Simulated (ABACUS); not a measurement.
The system is InAgSe2.

```
In Ag Se
1.0
    -3.04500    3.04500    5.83500
     3.04500   -3.04500    5.83500
     3.04500    3.04500   -5.83500
In Ag Se
2 2 4
Cartesian
  3.0450 0.0000 2.9175
  0.0000 0.0000 5.8350
  0.0000 3.0450 2.9175
  0.0000 0.0000 0.0000
  1.5225 -1.5225 4.3762
  1.5225 1.5225 7.2937
  -1.5225 1.5225 4.3762
  1.5225 1.5225 1.4587
```

* Program: ABACUS 3.10.1
* Task: single point
* Functional: PBE
* Potentials or basis: PseudoDojo NC SR 0.4.1 PBE standard
* Cutoff: 1361 eV
* Density cutoff: 5442 eV
* Basis: DZP LCAO (the cutoffs set its grid)
* k mesh: 6 × 6 × 6
* Occupations: fermi-dirac, width 0.05 eV
* Spin: no spin polarisation

On this cell: pressure 4.6 GPa; largest force 0.031 eV/Å; band gap on the k mesh 0.11 eV, direct.

The same run follows on a disturbed copy (atoms moved at random, drawn with an rms of 0.05 Å):

```
In Ag Se
1.0
    -3.04500    3.04500    5.83500
     3.04500   -3.04500    5.83500
     3.04500    3.04500   -5.83500
In Ag Se
2 2 4
Direct
  0.24866 0.74828 0.49844
  0.50215 0.49981 0.99288
  0.75161 0.24767 0.49720
  0.00449 0.99791 0.00095
  0.13453 0.62347 0.99996
  0.86899 0.86565 0.49303
  0.62445 0.12366 0.99698
  0.37300 0.37005 0.50277
```

Question: What does the disturbed cell give?

Answer: The energy moves by +9.9 meV/atom; pressure 4.8 GPa; largest force 0.979 eV/Å; band gap on the k mesh 0.15 eV, direct.

Forces on the atoms (eV/Å):
```
In  -0.131  0.007  0.035
In   0.034  0.397 -0.621
Ag   0.081  0.046 -0.042
Ag  -0.007 -0.121 -0.121
Se   0.152 -0.158 -0.452
Se   0.299  0.249  0.421
Se  -0.008  0.010  0.006
Se  -0.420 -0.430  0.773
```

Stress tensor (GPa, compression positive):
```
 4.84  0.92 -0.28
 0.92  4.87  0.05
-0.28  0.05  4.73
```

Caveats: the atomic orbitals were generated for these runs and aren't a published set; spin-orbit coupling is left out, which moves the levels of the heavy elements; the cell's inner coordinates are idealised or old, which leaves forces on the atoms; the basis of atomic orbitals isn't converged, which shifts pressures, moduli and gaps.

A k mesh can miss the band edges.

Time and hardware: of two timed runs behind this (PBE single point; inputs of 8 atoms), the shorter needed 50 s of wall time and the longer 56 s, on 4 MPI ranks of Intel Xeon Platinum 8488C (Sapphire Rapids). Launch command: `OMP_NUM_THREADS=1 mpirun -np 4 abacus > log`. The hosts were shared with other jobs, which can slow a run.
